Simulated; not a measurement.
# How much do the gradients of ZnS with Ca replacing Zn depend on the method?

Cell: a supercell of ZnS (space group P6_3mc) built from an entry of the Crystallography Open Database (COD), with the ions relaxed around the defect (PBE).

Space group P3m1 (No. 156); a = 7.6454, c = 12.5200 Å, γ = 120.00°.

```csv
site,Wyckoff,site symmetry,x,y,z
Zn1,3d,.m.,0.8322,0.6644,0.9940
Zn3,1b,3m.,0.3333,0.6667,0.0004
Zn5,3d,.m.,0.8288,0.6576,0.5057
Zn7,1b,3m.,0.3333,0.6667,0.4982
Ca,1a,3m.,0.0000,0.0000,0.2633
Zn10,3d,.m.,0.9976,0.4988,0.2475
Zn13,3d,.m.,0.1674,0.8326,0.7492
Zn16,1c,3m.,0.6667,0.3333,0.7511
S17,3d,.m.,0.8228,0.6456,0.1780
S19,1b,3m.,0.3333,0.6667,0.1878
S21,3d,.m.,0.8318,0.6636,0.6909
S23,1b,3m.,0.3333,0.6667,0.6847
S25,1a,3m.,0.0000,0.0000,0.4694
S26,3d,.m.,0.9991,0.4995,0.4358
S29,3d,.m.,0.1674,0.8326,0.9360
S32,1c,3m.,0.6667,0.3333,0.9339
```

One atom of each set is listed.

First run. Computed with an electronic-structure code: DFT, PBE, plane waves and PAW, scalar-relativistic, 420 eV cutoff, Γ-centred 3×3×2 k-points, Fermi–Dirac smearing 0.01 eV.

```csv
site,V_zz (10²¹ V/m²),η
Zn1,-0.57,0.22
Zn5,-1.33,0.17
Zn7,-0.10,0.00
Ca,-1.79,0.00
Zn10,1.41,0.78
Zn16,-0.70,0.00
S17,-9.16,0.03
S19,0.12,0.00
S21,-1.34,0.21
S23,0.32,0.00
S25,-10.05,0.00
S26,0.81,0.15
S29,-0.23,0.85
S32,-1.01,0.00
```

Second run. The same atoms and settings, except that the functional is r2SCAN and the cutoff is 500 eV.

**Question.** What does the second run give?

**Answer.** 

```tsv
site	V_zz	η	change of V_zz
Zn1	-0.58	0.17	-0.01
Zn5	-1.34	0.16	-0.01
Zn7	-0.12	0.00	-0.02
Ca	-1.82	0.00	-0.03
Zn10	1.42	0.79	+0.01
Zn16	-0.69	0.00	+0.01
S17	-8.89	0.03	+0.27
S19	0.097	0.00	-0.02
S21	-1.37	0.21	-0.03
S23	0.29	0.00	-0.03
S25	-9.72	0.00	+0.33
S26	0.77	0.10	-0.04
S29	0.22	0.99	–
S32	-1.00	0.00	+0.01
```

The largest change of V_zz along a kept axis is on S25, from -10.05 to -9.72. In per cent, |V_zz| changes by -1 to +2 on Zn, +2 on Ca, -5 to +2 on S (all sites that start above 0.5). On S29 the largest principal value lies along another axis in the second run, so the two V_zz can't be compared directly. The table leaves out 2 of the 16 sites, with |V_zz| up to 0.30; their tensors move by 0.01 at most along any direction. The statements above cover all sites.

The defect repeats with the cell of 32 atoms, so it feels its images: sites between two images don't show the values beside a lone defect, and zeros or small values of η there can come from the images' arrangement. S and Zn carry a gradient in the pure host already, so the values there aren't the defect's effect alone. The relaxation keeps the site symmetry 3m of the start, so the impurity can move only along its axis; a start off the site could end lower.
For the second run: With these PAW files V_zz is typically within 2 to 3 % of all-electron values, but misses above 10 % occur on Zn.

Of two timed runs behind this (inputs of 32 atoms), the shorter needed 4.6 min of wall time and the longer 6.5 min, on one thread of Arm Neoverse V1. Launch command: `dft run input.yaml --threads 1 --pin off --max-ram 3072MiB --backend cpu --events-out ev --progress --plain --runs-dir out`. The machines were shared, so the times are rough. The program was a development build.
